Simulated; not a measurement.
## ZrS2: clamped-ion strain scan

Method: DFT r2SCAN, scalar-relativistic, plane waves, PAW. Settings: plane waves to 500 eV, k-mesh 12×12×6 (Γ-centred), Gaussian smearing 0.05 eV. No spin polarisation. Energies are free energies at this smearing, counted from the undisturbed cell; pressure is positive in compression.

The undisturbed cell (as given, not relaxed at this level; it stands at 2.7 GPa):

```
Zr S
1.0
     3.63000    0.00000    0.00000
    -1.81500    3.14367    0.00000
     0.00000    0.00000    5.85000
Zr S
1 2
Cartesian
  0.0000 0.0000 0.0000
  0.0000 2.0958 1.4578
  1.8150 1.0479 4.3922
```

The cell holds layers and no dispersion correction was added, so their binding is poorly described.

The cell is strained by ε times the Voigt pattern (1, 0, 0, 0, 0, 0) (xx, yy, zz, yz, xz, xy; engineering shear) with fractional coordinates fixed.

```
      ε  ΔE (meV/atom) stress summed along the pattern (GPa, tension positive) pressure (GPa) gap on the mesh (eV)
-0.1000          220.2                                                   -31.19            18.2                  0.05
-0.0750          127.1                                                   -22.61            13.4                  0.42
-0.0500           61.9                                                   -15.16             9.3                  0.74
-0.0250           20.6                                                    -8.75             5.8                  1.01
 0.0000            0.0                                                    -3.28             2.7                  1.10
 0.0250           -3.1                                                     1.38             0.0                  1.11
 0.0500            8.8                                                     5.33            -2.2                  1.11
 0.0750           33.2                                                     8.66            -4.2                  1.11
 0.0875           49.6                                                    10.12            -5.0                  1.11
 0.1000           68.3                                                    11.46            -5.8                  1.11
```

Cost: 10 of the runs behind this (r2SCAN single point; inputs of 3 atoms) needed 32 to 75 s of wall time each (median 59 s), on one thread of Intel Xeon at 2.5 GHz (Skylake/Cascade Lake). Launch command: `dft run input.yaml --threads 1 --pin off --max-ram 2560MiB --backend cpu --events-out ev --progress --plain --runs-dir out`. The hosts were shared, and the program was a development build.
